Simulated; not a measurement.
The system is CrSiTe3.

```
CELL_PARAMETERS angstrom
3.41526 1.97180 7.25768
-3.41526 1.97180 7.25768
0.00000 -3.94360 7.25768
ATOMIC_POSITIONS crystal
Te 0.43975 0.07765 0.72118
Te 0.07765 0.72118 0.43975
Te 0.72118 0.43975 0.07765
Te 0.27882 0.56025 0.92235
Te 0.92235 0.27882 0.56025
Te 0.56025 0.92235 0.27882
Cr 0.66619 0.66619 0.66619
Cr 0.33381 0.33381 0.33381
Si 0.05220 0.05220 0.05220
Si 0.94780 0.94780 0.94780
```

The cell is a database's computed one.

Base run:

```yaml
Program: an electronic-structure code
Functional: PBEsol
Potentials_or_basis: built-in PAW
Cutoff: "420 eV (not typed: the program's choice for these potentials)"
k_mesh: 5 × 5 × 5
Occupations: fermi-dirac, width 0.05 eV
Spin: collinear spin, ferromagnetic start
Starting_moments: "[0.0, 0.0, 0.0, 0.0, 0.0, 0.0, 3.0, 3.0, 0.0, 0.0] μB"
```

Its results: band gap on the k mesh 0.50 eV, indirect (least direct gap 0.83 eV); pressure -2.0 GPa; largest force 0.335 eV/Å.

**Question.** The run is repeated on the same cell with these changes: spin from collinear spin, ferromagnetic start to no spin polarisation. What comes out?

**Answer.** Band gap on the k mesh none (metal or under the smearing width); pressure -4.7 GPa; largest force 0.592 eV/Å.

Caveats: the PAW data sets come from PBE, with cores solved anew for the run's functional, which leaves a small shift of forces and pressure; odd divisions of the mesh miss points on the zone boundary, where band edges often lie, so the gap on the mesh can be too wide (some runs); spin-orbit coupling is left out, which moves the levels of the heavy elements (some runs).

A k mesh can miss the band edges.

Cost: of two timed runs behind this (PBEsol single point; inputs of 10 atoms), the shorter took 10 s of wall time and the longer 40 s, on 4 threads of Arm Neoverse V2. Launch command: `dft run input.yaml --threads 4 --pin off --max-ram 11264MiB --backend cpu --events-out ev --progress --plain --runs-dir out`. The hosts were shared, so the times are rough. The program was a development build.
